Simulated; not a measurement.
A run of the program is set up as follows.

input.yaml

```yaml
crystal:
  lattice:
    - [0.0, 2.3712425216, 2.3712425216]
    - [2.3712425216, 0.0, 2.3712425216]
    - [2.3712425216, 2.3712425216, 0.0]
  atoms:
    - { symbol: Sb, position: [0.0, 0.0, 0.0] }
hamiltonian:
  xc: rpbe
  pseudopotentials: { kind: paw }
  dispersion: d3bj
kpoints:
  mp_grid: { grid: [10, 10, 10] }
scf:
  occupations: { method: fermi_dirac, width: 0.05 }
output:
  forces: true
  stress: true
  eigenvalues: true
relax:
  f_tol: 0.01
  max_steps: 40
  cell: { stress_tol: 0.05 }
```

Potentials or basis: built-in PAW.

Command:

```sh
$ dft run input.yaml --threads 2 --pin off --max-ram 5632MiB --backend cpu --events-out ev --progress --plain --runs-dir out
```

Problem. What does it give for the band gap on the k mesh?

Solution. None (metal or under the smearing width).

Problem. Estimate the relaxed volume.

Solution. 19.94 Å³/atom.

Problem. Estimate the space group after relaxing (to 0.05 Å).

Solution. Fm-3m (No. 225).

Problem. Estimate the relaxed cell.

Solution. a = 3.044 Å, b = 3.044 Å, c = 3.044 Å, α = 60.00°, β = 60.00°, γ = 60.00°.

Final structure:
```
Sb
1.0
     0.00000    2.15244    2.15244
     2.15244    0.00000    2.15244
     2.15244    2.15244    0.00000
Sb
1
Direct
  0.00000 0.00000 0.00000
```

Caveat: the volume moved by over 15 %; pairwise dispersion overbinds metals, which lowers pressure and volume; the PAW data sets come from PBE, with cores solved anew for the run's functional, which leaves a small shift of forces and pressure. The run has no spin-orbit coupling, so splittings on Sb are missing.

The RPBE+D3(BJ) cell relaxation behind this needed 3.5 s of wall time on 2 threads of Intel Xeon Platinum 8259CL (Skylake/Cascade Lake), with a peak memory of 0.37 GiB. The host was shared, and the program was a development build.
